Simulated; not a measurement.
ZnPt:

```
CELL_PARAMETERS angstrom
2.86400 0.00000 0.00000
0.00000 2.86400 0.00000
0.00000 0.00000 3.51000
ATOMIC_POSITIONS crystal
Pt 0.00000 0.00000 0.00000
Zn 0.50000 0.50000 0.50000
```

| Quantity | Value |
| --- | --- |
| Program | unnamed code |
| Task | relaxation of cell and atoms |
| Functional | LDA |
| Potentials or basis | all-electron LAPW, scalar-relativistic |
| Basis error allowed | 0.001 eV/atom |
| k mesh | 9 × 9 × 8 |
| Occupations | fermi-dirac, width 0.05 eV |
| Spin | no spin polarisation |
| Hubbard terms | Pt d U = 4 eV |

At the start: volume 14.40 Å³/atom.

Question: Where does the relaxation end?

Answer: Over 6 steps the energy falls by 32.2 meV/atom and the volume is 13.56 Å³/atom (-5.8 %); space group P4/mmm (No. 123, to 0.05 Å).

The path:
```tsv
step	energy change (eV)	largest force (eV/Å)	volume (Å³)
1	0.0000	0.0000	28.79
2	-0.0425	0.0000	26.30
3	-0.0635	0.0000	27.22
4	-0.0643	0.0000	27.13
5	-0.0644	0.0000	27.11
6	-0.0644	0.0000	27.11
```

Final structure:
```xyz
2
Lattice="2.8365 0.0000 0.0000 0.0000 2.8365 0.0000 0.0000 0.0000 3.3699" Properties=species:S:1:pos:R:3 pbc="T T T"
Pt    0.0000    0.0000    0.0000
Zn    1.4182    1.4182    1.6849
```

Caveat: U is the effective U less J, on atomic orbitals that reach past the spheres; U without spin polarisation on a metal has little footing; the U is typed as a test and isn't derived for this compound.

The LDA+U cell relaxation behind this (2 atoms in its input) took 2 min (wall time) on one thread of Arm Neoverse V2, with a peak memory of 0.51 GiB. Command: `dft run input.yaml --threads 1 --pin off --max-ram 3072MiB --backend cpu --events-out ev --progress --plain --runs-dir out`. The host was shared, and the program was a development build.
